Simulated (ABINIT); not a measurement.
Runs of ABINIT 10.8.3 (patched build) on Si. It takes space group P6/mmm (No. 191, hexagonal). The conventional cell has a = 2.621 Å, b = 2.621 Å, c = 2.466 Å, α = 90.00°, β = 90.00°, γ = 120.00°. Around Si (site symmetry 6/mmm) lie 8 Si at 2.47 to 2.62 Å. This isn't the form of Si at room conditions, which is diamond.

| task | level | potentials or basis | cell | cutoff (eV) | fine-grid cutoff | cell freedom (optcell) | cutoff smearing ecutsm (Ha) | optimiser (ionmov) | force stop (Ha/bohr) | gap on the mesh (eV) | pressure (GPa) | relaxed volume (Å³/atom) |
| --- | --- | --- | --- | --- | --- | --- | --- | --- | --- | --- | --- | --- |
| single point | PBE | JTH PAW PBE v2.0 | cell strained at random at fixed volume | 408 | 816.342 eV | - | - | - | - | none | 2.9 | - |
| relaxation of cell and atoms | PBEsol | JTH PAW PBE v2.0 | relaxed | 408 | 816.342 eV | 2 | 0.5 | 2 | 5e-05 | none | 0.0 | 14.73 |
| relaxation of cell and atoms | LDA | JTH PAW LDA v2.0 | relaxed | 408 | 816.342 eV | 2 | 0.5 | 2 | 5e-05 | none | 0.0 | (a) |
| relaxation of cell and atoms | r2SCAN | JTH PAW PBE v2.0 | relaxed | 490 | 979.61 eV | 2 | 0.5 | 2 | 5e-05 | none | 0.0 | 14.88 |
| single point | PBE | JTH PAW PBE v2.0 | as given | 408 | 816.342 eV | - | - | - | - | none | 3.1 | - |

Alike in all rows: no spin polarisation; k mesh 12 × 12 × 11; smearing fermi-dirac 0.05 eV.

Task: Fill in the values left out.

Result: (a) 14.53.

Caveats: the PAW data sets were made with another functional, which shifts forces and pressure a little (some runs).

A gap of «none» marks a metal or a gap under the smearing width.

Wall times: PBE single point (2 runs), 4.2 to 21 s each; LDA cell relaxation, 14 s; PBEsol cell relaxation, 22 s; r2SCAN cell relaxation, 90 s. They ran on one thread of Arm Neoverse V2. Launch command: `abinit run.abi > log 2>&1`. This isn't a like-for-like benchmark. The hosts were shared with other jobs, which can slow a run.
